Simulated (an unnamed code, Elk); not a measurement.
## MgSe by two all-electron programs

```yaml
crystal:
  lattice:
    - [0.00000, 2.73372, 2.73372]
    - [2.73372, 0.00000, 2.73372]
    - [2.73372, 2.73372, 0.00000]
  atoms:
    - { symbol: Mg, position: [0.00000, 0.00000, 0.00000] }
    - { symbol: Se, position: [0.50000, 0.50000, 0.50000] }
```

Atoms are numbered in the order listed.

Structure from Materials Project entry mp-10760 (possibly hypothetical), not relaxed further.

Levels of theory: DFT, PBE, all-electron LAPW, scalar-relativistic (unnamed code); DFT, PBE, all-electron APW+lo, Dirac cores, scalar-relativistic bands (Elk 11.2.3 with local patches).

For LAPW: a Γ-centred 10×10×10 k mesh, Fermi–Dirac smearing of 0.01 eV, basis error target 1 meV/atom, no spin polarisation. Elk uses a Γ-centred 8×8×8 k mesh, Fermi–Dirac smearing of 0.0136 eV, R·Kmax = 8 on the mean sphere radius, lmax = 10; local orbitals for empty d or f shells were added to the species files.

Levels are in eV from the valence-band top of each run, named by the unnamed code's filling and matched by band index.

```tsv
quantity	unnamed code	Elk	difference
band gap (eV)	1.805	1.805	0.000
third level below zero at L (0.500, 0.500, 0.500)	-4.894	-4.893	+0.001
highest filled level at L (0.500, 0.500, 0.500)	-0.573	-0.572	+0.001
lowest empty level at L (0.500, 0.500, 0.500)	3.823	3.828	+0.005
third level below zero at X (0.500, 0.000, 0.500)	-4.206	-4.204	+0.002
highest filled level at X (0.500, 0.000, 0.500)	-1.760	-1.759	+0.001
lowest empty level at X (0.500, 0.000, 0.500)	1.805	1.805	0.000
lowest empty level at Γ (0.000, 0.000, 0.000)	2.544	2.548	+0.004
```

**Question.** How closely do the listed levels (all under 8 eV) agree, and where least?

**Answer.** On average within 2 meV; the largest difference is 5 meV, for the lowest empty level at L (0.500, 0.500, 0.500). Mesh, smearing or basis can differ between the runs, so the differences give a measure of numerical error and don't rank the programs.

Wall times with 2 atoms in the input: unnamed code, 7.8 s on one thread (processor not recorded). The unnamed code was a development build.
